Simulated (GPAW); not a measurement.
BaFeO3:

```
CELL_PARAMETERS angstrom
4.02000 0.00000 0.00000
0.00000 4.02000 0.00000
0.00000 0.00000 4.02000
ATOMIC_POSITIONS crystal
Ba 0.00000 0.00000 0.00000
Fe 0.50000 0.50000 0.50000
O 0.50000 0.00000 0.50000
O 0.00000 0.50000 0.50000
O 0.50000 0.50000 0.00000
```

Base run:

| Property | Result |
| --- | --- |
| Program | GPAW 26.7.0 |
| Functional | PBEsol |
| Potentials or basis | PAW data sets generated in the run's folder for this functional |
| Cutoff | 800 eV |
| Basis | pw |
| k mesh | 6 × 6 × 6 |
| Occupations | fermi-dirac, width 0.05 eV |
| Spin | collinear spin, ferromagnetic start |
| Starting moments | [0.0, 3.0, 0.0, 0.0, 0.0] μB |
| Hubbard terms | Fe d U = 8 eV |

Its results: pressure -1.2 GPa; net moment 4.16 μB per cell; site moments Ba -0.00; Fe +4.31; O -0.05 μB.

Problem. The run is repeated on the same cell with these changes: hubbard terms from Fe d U = 8 eV to Fe d U = 2 eV. What comes out?

Solution. Pressure -8.1 GPa; net moment 4.08 μB per cell; site moments Ba +0.01; Fe +3.57; O +0.09 μB.

Caveats: a cell with one magnetic atom can't hold antiferromagnetic order, which such compounds often take.

Timing: of two timed runs behind this (PBEsol+U band structure; inputs of 5 atoms), the shorter needed 3.9 min of wall time and the longer 4.1 min, on one thread of Arm Neoverse V2. The hosts were shared, so the times are rough.
